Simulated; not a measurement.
# Pd: the cell at several levels of theory

Aim: relax the known phase of Pd (Fm-3m) with 1 atoms a cell with PBE and r2SCAN and see how far the functionals disagree on the cell.

Code: an electronic-structure code. PAW datasets, plane waves, zero pressure. (Simulation; spin polarisation is off.)

3 further runs of the same task are left out: 3 set aside as unsound or not needed.

### Step 1. The structure to begin with

The symmetry is Fm-3m (No. 225, cubic); conventional cell a = 3.893 Å, 14.75 Å³ an atom. Around Pd lie 12 Pd at 2.75 Å.

Structure file:

```cif
data_structure
_symmetry_space_group_name_H-M 'Fm-3m'
_symmetry_Int_Tables_number 225
_cell_length_a 3.8930
_cell_length_b 3.8930
_cell_length_c 3.8930
_cell_angle_alpha 90.000
_cell_angle_beta 90.000
_cell_angle_gamma 90.000
_cell_volume 59.00
loop_
_atom_site_label
_atom_site_type_symbol
_atom_site_symmetry_multiplicity
_atom_site_Wyckoff_symbol
_atom_site_fract_x
_atom_site_fract_y
_atom_site_fract_z
_atom_site_occupancy
Pd1 Pd 4 a 0.00000 0.00000 0.00000 1
```

### Step 2. PBE: cell and atoms

input.yaml

```yaml
crystal:
  lattice:
    - [0.0, 1.9465, 1.9465]
    - [1.9465, 0.0, 1.9465]
    - [1.9465, 1.9465, 0.0]
  atoms:
    - { symbol: Pd, position: [0.0, 0.0, 0.0] }
kpoints:
  mp_grid: { grid: [10, 10, 10] }
hamiltonian:
  xc: pbe
scf:
  occupations: { method: fermi_dirac, width: 0.02 }
relax:
  f_tol: 0.005
  cell: {}
```

Command:

```bash
$ dft run input.yaml --threads 1 --pin off --max-ram 2304MiB --backend cpu --events-out ev --progress --plain --runs-dir out
```

After this run come: Relaxation with r2SCAN.

Q: Predict the outcome of this session. Wanted: for each run, a; volume; space group; SCF geometries.

**Answer**, as computed:

| level | a (Å) | volume (Å³/atom) | space group | SCF geometries |
| --- | --- | --- | --- | --- |
| PBE | 3.941 | 15.299 | Fm-3m | 5 |
| r2SCAN | 3.906 | 14.894 | Fm-3m | 5 |

In words: From the start to the first minimum the volume moved by +3.7 %. r2SCAN gives the smallest cell and PBE the largest; they differ by 2.7 % in volume, a mean of 0.9 % in length. A measured a is 3.8902 Å (293.15 K; quoted in “Dislocation healing during hydrogen absorption and desorption in palladium”, 2022, arxiv:2204.14071); the misses are PBE +1.3 %, r2SCAN +0.4 %. The calculation is for a static lattice, without the thermal expansion and zero-point motion that a deposited cell holds.

**Sources of the measured values.**

From “Dislocation healing during hydrogen absorption and desorption in palladium”, 2022, arxiv:2204.14071, for a bulk crystal of Pd at 293.15 K: lattice constant a 3.8902 ± 0.0006 Å.

Wall time of the runs: PBE relaxation, 2.4 s; r2SCAN relaxation, 7.1 s. They ran on one thread of Arm Neoverse V2. The times give a sense of scale, and aren't a controlled comparison. The hosts were shared with other jobs. The program was a development build.
